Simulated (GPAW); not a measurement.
# Rh (Fm-3m) in GPAW: further runs, part 2 of 2

GPAW 26.7.0. The steps go on from the part before.

## Step 4: Relaxation of cell and atoms, BLYP+D3(BJ)

The input, run.py:

```python
from ase import Atoms
from ase.calculators.mixing import SumCalculator
from ase.filters import FrechetCellFilter
from ase.io import write
from ase.optimize import BFGS
from dftd3.ase import DFTD3
from gpaw import GPAW, PW, setup_paths

setup_paths.insert(0, '.')

atoms = Atoms(['Rh'],
              cell=[[0.0, 1.89785, 1.89785],
                    [1.89785, 0.0, 1.89785],
                    [1.89785, 1.89785, 0.0]],
              scaled_positions=[[0.0, 0.0, 0.0]],
              pbc=True)

calc = GPAW(mode=PW(600),
            xc='BLYP',
            kpts={'size': (12, 12, 12), 'gamma': True},
            occupations={'name': 'fermi-dirac', 'width': 0.05},
            nbands=16,
            convergence={'density': 1e-05, 'forces': 0.0001},
            eigensolver='davidson',
            maxiter=150,
            txt='gpaw.txt')
atoms.calc = SumCalculator([calc, DFTD3(method='blyp', damping='d3bj')])
opt = BFGS(FrechetCellFilter(atoms), trajectory='relax.traj', logfile='-')
done = opt.run(fmax=0.01, steps=40)
calc.write('gs.gpw')
write('result.traj', atoms)
print('Converged:', done)
print('Cell:', atoms.cell.cellpar().round(4))
print('Volume:', round(atoms.get_volume(), 4))
print(atoms.get_scaled_positions().round(5))
```

Potentials or basis: PAW data sets generated in the run's folder for this functional, pw.

Run with:

```
$ gpaw-setup -f BLYP Rh
$ OMP_NUM_THREADS=1 python run.py
```

gpaw.txt:

```text
__  _  _
 | _ |_)|_||  |
 |__||  | ||/\| - 26.7.0

Input parameters:
  mode=PW(ecut=600.0),
  convergence={'density': 1e-05, 'forces': 0.0001},
  eigensolver=Davidson(niter=2),
  kpts=MonkhorstPack(size=(12, 12, 12), gamma=True),
  maxiter=150,
  nbands=16,
  occupations=Occupations(name='fermi-dirac', width=0.05),
  xc=XC(name='BLYP')

Diagonalizing LCAO Hamiltonian
Converting LCAO to pw mode

       Rh

Atoms  # Å, Bohr magnetons
|   | symbol |        x |        y |        z |    initial magnetic moments |
|---|--------|----------|----------|----------|-----------------------------|
| 0 |     Rh | 0.000000 | 0.000000 | 0.000000 | ( 0.0000,  0.0000,  0.0000) |

Unit cell  # Å
| periodic |        x |        y |        z |  lengths |    angles |
|----------|----------|----------|----------|----------|-----------|
|      yes | 0.000000 | 1.897850 | 1.897850 | 2.683965 | 60.000000 |
|      yes | 1.897850 | 0.000000 | 1.897850 | 2.683965 | 60.000000 |
|      yes | 1.897850 | 1.897850 | 0.000000 | 2.683965 | 60.000000 |

[... 416 lines left out ...]
|iter:   7| |   -6.199116c| -7.06 | -4.41 |      |
|iter:   8| |   -6.199116c| -7.95c| -5.75c|      |
|iter:   9| |   -6.199116c| -8.78c| -6.27c|-23.25c|

Converged in 9 steps
Energy contributions relative to reference atoms: (reference = -130149.989437)

Energy contributions:
  Kinetic:           5.765655
  Coulomb:          -7.090243
  Zero:             -0.216101
  External:          0.000000
  Xc:               -4.653682
  Entropy:          -0.009491
  Spinorbit:         0.000000
  ----------------------------
  Free energy:      -6.203861
  Extrapolated:     -6.199116

dipole moment: (-11.504335, -11.504335, -11.504335)  # |e|*Ang

Fermi level: 12.213
Eigenvalues  # (at kpt = [-0.000, -0.000, -0.000])
| band index |      eig [eV] | occ [0-2] |
|------------|---------------|-----------|
|          0 |       -34.120 |     2.000 |
|          1 |       -34.120 |     2.000 |
|          2 |       -34.120 |     2.000 |
|          3 |         4.493 |     2.000 |
|          4 |         9.151 |     2.000 |
|          5 |         9.151 |     2.000 |
[... 8 lines left out ...]
|         14 |        44.308 |     0.000 |
|         15 |        44.308 |     0.000 |

No gap
No difference between direct/indirect transitions

Stress tensor  # eV/Ang^3
|         x |         y |         z |
|-----------|-----------|-----------|
| -0.112522 | -0.000000 | -0.000000 |
| -0.000000 | -0.112522 |  0.000000 |
| -0.000000 |  0.000000 | -0.112522 |

Forces  # eV/Ang
|        x |        y |        z |
|----------|----------|----------|
| -0.00000 | -0.00000 | -0.00000 |  # Rh   0

# Writing to gs.gpw (mode='')
```

stdout:

```text
Step          Energy          fmax
BFGS:    0       -7.678578        0.307683
BFGS:    1       -7.680534        0.001062
Converged: True
Cell: [ 2.6958  2.6958  2.6958 60.     60.     60.    ]
Volume: 13.853
[[0. 0. 0.]]
```

Results:

| Quantity | Value |
| --- | --- |
| Free energy | -7.6853 eV |
| Relaxed volume | 13.85 Å³/atom |
| Relaxed cell | a = 2.696 Å, b = 2.696 Å, c = 2.696 Å, α = 60.00°, β = 60.00°, γ = 60.00° |
| Space group after relaxing (to 0.05 Å) | Fm-3m (No. 225) |
| Energy gained by relaxing | 2.0 meV/atom |
| Ionic steps | 2 |
| Pressure after relaxing | 0.0 GPa |
| Band gap on the k mesh | none (metal or under the smearing width) |
| Dispersion energy per atom | -1.481 eV |

Step by step:
| step | energy change (eV) | largest force (eV/Å) | pressure (GPa) | volume (Å³) |
| --- | --- | --- | --- | --- |
| 1 | 0.0000 | 0.0000 | 3.61 | 13.67 |
| 2 | -0.0020 | 0.0000 | 0.01 | 13.85 |

Final structure:
```xyz
1
Lattice="0.0000 1.9062 1.9062 1.9062 0.0000 1.9062 1.9062 1.9062 0.0000" Properties=species:S:1:pos:R:3 pbc="T T T"
Rh    0.0000    0.0000    0.0000
```

Levels at points of the mesh, in eV from the Fermi level:
```csv
k point,band 5,band 6,band 7,band 8,band 9,band 10
"(0.00, 0.00, 0.00)",-3.06,-3.06,-3.06,-1.03,-1.03,16.59
"(0.50, 0.50, 0.00)",-5.82,0.48,0.95,0.95,3.47,12.23
"(0.50, 0.50, 0.50)",-3.14,-3.14,0.53,0.53,1.02,8.58
```

Caveat: the real-space grid changes only in steps as the cell moves; pairwise dispersion overbinds metals, which lowers pressure and volume. Zero-point motion and thermal expansion aren't in these numbers.

## Step 5: Relaxation of cell and atoms, BLYP+D4

The input, run.py:

```python
from ase.calculators.mixing import SumCalculator
from ase.filters import FrechetCellFilter
from ase.io import read, write
from ase.optimize import FIRE
from dftd4.ase import DFTD4
from gpaw import GPAW, PW, setup_paths

setup_paths.insert(0, '.')

atoms = read('Rh.xyz')

calc = GPAW(mode=PW(600),
            xc='BLYP',
            kpts={'size': (12, 12, 12), 'gamma': True},
            occupations={'name': 'fermi-dirac', 'width': 0.05},
            nbands=16,
            convergence={'density': 1e-05, 'forces': 0.0001},
            eigensolver='davidson',
            maxiter=150,
            txt='gpaw.txt')
atoms.calc = SumCalculator([calc, DFTD4(method='blyp')])
opt = FIRE(FrechetCellFilter(atoms), trajectory='relax.traj', logfile='-')
done = opt.run(fmax=0.01, steps=60)
calc.write('gs.gpw')
write('result.traj', atoms)
print('Converged:', done)
print('Cell:', atoms.cell.cellpar().round(4))
print('Volume:', round(atoms.get_volume(), 4))
print(atoms.get_scaled_positions().round(5))
```

The input, Rh.xyz:

```xyz
1
Lattice="0.0000000000 1.8978500000 1.8978500000 1.8978500000 0.0000000000 1.8978500000 1.8978500000 1.8978500000 0.0000000000" Properties=species:S:1:pos:R:3 pbc="T T T"
Rh     0.0000000000      0.0000000000      0.0000000000
```

Run with:

```
$ gpaw-setup -f BLYP Rh
$ OMP_NUM_THREADS=1 python run.py
```

It converged, with:

* Free energy: -7.8425 eV
* Relaxed volume: 13.83 Å³/atom
* Relaxed cell: a = 2.694 Å, b = 2.694 Å, c = 2.694 Å, α = 60.00°, β = 60.00°, γ = 60.00°
* Space group after relaxing (to 0.05 Å): Fm-3m (No. 225)
* Energy gained by relaxing: 1.4 meV/atom
* Ionic steps: 14
* Pressure after relaxing: 0.0 GPa
* Band gap on the k mesh: none (metal or under the smearing width)
* Dispersion energy per atom: -1.642 eV

The path:
| step | energy change (eV) | largest force (eV/Å) | pressure (GPa) | volume (Å³) |
| --- | --- | --- | --- | --- |
| 1 | 0.0000 | 0.0000 | 3.12 | 13.67 |
| 2 | -0.0013 | 0.0000 | 0.91 | 13.78 |
| 3 | -0.0009 | 0.0000 | -1.83 | 13.92 |
| 4 | -0.0010 | 0.0000 | -1.52 | 13.91 |
| 5 | -0.0013 | 0.0000 | -0.95 | 13.88 |
| 6 | -0.0014 | 0.0000 | -0.21 | 13.84 |
| 7 | -0.0014 | 0.0000 | 0.58 | 13.80 |
| 8 | -0.0014 | 0.0000 | 0.55 | 13.80 |
| 9 | -0.0014 | 0.0000 | 0.50 | 13.80 |
| 10 | -0.0014 | 0.0000 | 0.43 | 13.81 |
| 11 | -0.0014 | 0.0000 | 0.34 | 13.81 |
| 12 | -0.0014 | 0.0000 | 0.24 | 13.82 |
| 13 | -0.0014 | 0.0000 | 0.12 | 13.82 |
| 14 | -0.0014 | 0.0000 | 0.00 | 13.83 |

Final structure:
```
Rh
1.0
     0.00000    1.90504    1.90504
     1.90504    0.00000    1.90504
     1.90504    1.90504    0.00000
Rh
1
Cartesian
  0.0000 0.0000 0.0000
```

Levels at points of the mesh, in eV from the Fermi level:
```csv
k point,band 5,band 6,band 7,band 8,band 9,band 10
"(0.00, 0.00, 0.00)",-3.07,-3.07,-3.07,-1.04,-1.04,16.59
"(0.50, 0.50, 0.00)",-5.84,0.48,0.95,0.95,3.47,12.25
"(0.50, 0.50, 0.50)",-3.15,-3.15,0.53,0.53,1.02,8.60
```

Caveat: the real-space grid changes only in steps as the cell moves; pairwise dispersion overbinds metals, which lowers pressure and volume. Zero-point motion and thermal expansion aren't in these numbers.

## Step 6: Summary

```csv
level,potentials or basis,cell,optimizer,fmax,max steps,target pressure,eigensolver,gap on the mesh (eV),pressure (GPa),relaxed volume (Å³/atom)
revPBE+D3(BJ),"the program's PAW data sets (release 1.2.1) made for this functional, pw",relaxed,FIRE,0.01 eV/Å,100,-,-,none,0.1,13.56
revPBE+D4,"the program's PAW data sets (release 1.2.1) made for this functional, pw",relaxed to -1 GPa,BFGS,0.02 eV/Å,60,-1 GPa,-,none,-0.9,-
BLYP+D3(BJ),"PAW data sets generated in the run's folder for this functional, pw",relaxed,BFGS,0.01 eV/Å,40,-,davidson,none,0.0,13.85
BLYP+D4,"PAW data sets generated in the run's folder for this functional, pw",relaxed,FIRE,0.01 eV/Å,60,-,davidson,none,0.0,13.83
```

Alike in all rows: task relaxation of cell and atoms; no spin polarisation; k mesh 12 × 12 × 12; cutoff (eV) 600; smearing fermi-dirac 0.05 eV.

Caveats: the real-space grid changes only in steps as the cell moves; pairwise dispersion overbinds metals, which lowers pressure and volume.

Absolute energies hang on the potentials; compare differences alone.
